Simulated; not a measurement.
**CrAgO2 under changes of volume**

One of the cells (11.903 Å³/atom); the others are scaled copies at fixed shape and fractional positions:

```
CELL_PARAMETERS angstrom
1.49250 0.86170 6.17000
-1.49250 0.86170 6.17000
0.00000 -1.72339 6.17000
ATOMIC_POSITIONS crystal
Ag 0.00000 0.00000 0.00000
Cr 0.50000 0.50000 0.50000
O 0.88810 0.88810 0.88810
O 0.11190 0.11190 0.11190
```

```yaml
Program: an electronic-structure code
Functional: PBEsol
Potentials_or_basis: all-electron LAPW, scalar-relativistic
Cutoff: 373 eV (chosen from the basis error)
Basis_error_allowed: 0.002 eV/atom
k_mesh: 10 × 10 × 10
Occupations: fermi-dirac, width 0.05 eV
Spin: collinear spin, ferromagnetic start
Starting_moments: "[0.0, 3.0, 0.0, 0.0] μB"
```

| volume (Å³/atom) | energy over the lowest point (meV/atom) | pressure (GPa) | largest force (eV/Å) |
| --- | --- | --- | --- |
| 11.189 | ? | ? | ? |
| 11.427 | 2.92 | 4.0 | 0.509 |
| 11.665 | 0.00 | 0.0 | 0.592 |
| 11.903 | 2.57 | -3.4 | 0.669 |
| 12.141 | 10.03 | -6.5 | 0.741 |
| 12.379 | 21.84 | -9.3 | 0.807 |
| 12.617 | 37.51 | -11.7 | 0.868 |

**Question.** What does the run at 11.189 Å³/atom give?

**Answer.** Energy over the lowest point 12.00 meV/atom; pressure 8.4 GPa; largest force 0.420 eV/Å.

Worked out: A Birch-Murnaghan fit of order 3 (a polynomial in V^(-2/3)) to the other rows has its minimum at 11.67 Å³/atom with B0 = V·E''(V) = 181 GPa and B' = 4.7 at fixed shape and positions, which overstates the stiffness. It gives 12.02 meV/atom at 11.189 Å³/atom, against the run's 12.00, and -dE/dV = 8.4 GPa, against 8.4.

Energies are extrapolated to zero smearing.

Caveats: a cell with one magnetic atom can't hold antiferromagnetic order, which such compounds often take.

The runs don't all hold the same shells in valence.

Run times: 7 timed runs behind this (PBEsol single point; inputs of 4 atoms) needed 52 to 64 s of wall time each (median 60 s), on 4 threads of Intel Xeon at 2.7 GHz. Launch command: `dft run input.yaml --threads 4 --pin off --max-ram 12288MiB --backend cpu --events-out ev --progress --plain --runs-dir out`. The hosts were shared, so the times are rough. The program was a development build.
